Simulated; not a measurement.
Runs of the program on TiSe2. Symmetry: P-3m1, No. 164, trigonal system. Conventional cell: a = 3.536 Å, b = 3.536 Å, c = 6.004 Å, α = 90.00°, β = 90.00°, γ = 120.00°. Around Se (site symmetry 3m) lie 3 Ti at 2.55 Å. Ti (site symmetry -3m) is surrounded by 6 Se at 2.55 Å.

```tsv
task	level	potentials or basis	U	k mesh	cutoff (eV)	points for each segment of the path	hubbard projectors	double counting	atoms under strain	gap on the mesh (eV)	pressure (GPa)	largest force (eV/Å)
band structure	PBE+U	built-in PAW	Ti d U = 8 eV	9 × 9 × 5	420	14	ortho-atomic (the default)	fll (the default)	-	1.04	10.8	(b)
band structure	PBE	NC	-	9 × 9 × 5	1170	14	-	-	-	none	1.4	0.07
single point	PBE	built-in PAW	-	9 × 9 × 5	600	-	-	-	-	none	1.4	0.07
density of states	r2SCAN	built-in PAW	-	9 × 9 × 5	500	-	-	-	-	none	(a)	(c)
band structure	PBEsol+U	built-in PAW	Ti d U = 5.3 eV	9 × 9 × 5	420	14	ortho-atomic (the default)	fll (the default)	-	0.35	3.5	0.10
elastic constants	LDA	built-in PAW	-	7 × 7 × 4	420	-	-	-	relaxed	none	-3.6	-
```

Alike in all rows: no spin polarisation; cell as given; smearing fermi-dirac 0.05 eV.

Estimate the missing entries.

(a) 0.9; (b) 0.50; (c) 0.16.

Caveats: this functional lacks dispersion, which binds the layers, so the pressure and a relaxed spacing across them are unreliable (some runs); the PAW data sets come from PBE, with cores solved anew for the run's functional, which leaves a small shift of forces and pressure (some runs); the k mesh misses the band edges, so the gap on the mesh is wider than the one along the path (some runs); the cell is more than 3 GPa from zero pressure, which shifts response properties (some runs); elastic constants of metals need much finer meshes, so these are rough (some runs).

A k mesh can miss the band edges, and the runs leave out spin-orbit coupling on Se.

A gap of «none» marks a metal or a gap under the smearing width.

Timing: 6 timed runs behind this (inputs of 3 atoms) took 2.9 to 53 s of wall time each (median 8 s), on 2 threads of Arm Neoverse V2. For example: PBE single point, 2.9 s; PBE+U band structure, 5.7 s; PBEsol+U band structure, 5.8 s; PBE band structure, 16 s; LDA elastic-constant run, 53 s. Launch command: `dft run input.yaml --threads 2 --pin off --max-ram 5120MiB --backend cpu --events-out ev --progress --plain --runs-dir out`. This isn't a like-for-like benchmark. The hosts were shared with other jobs. The program was a development build.
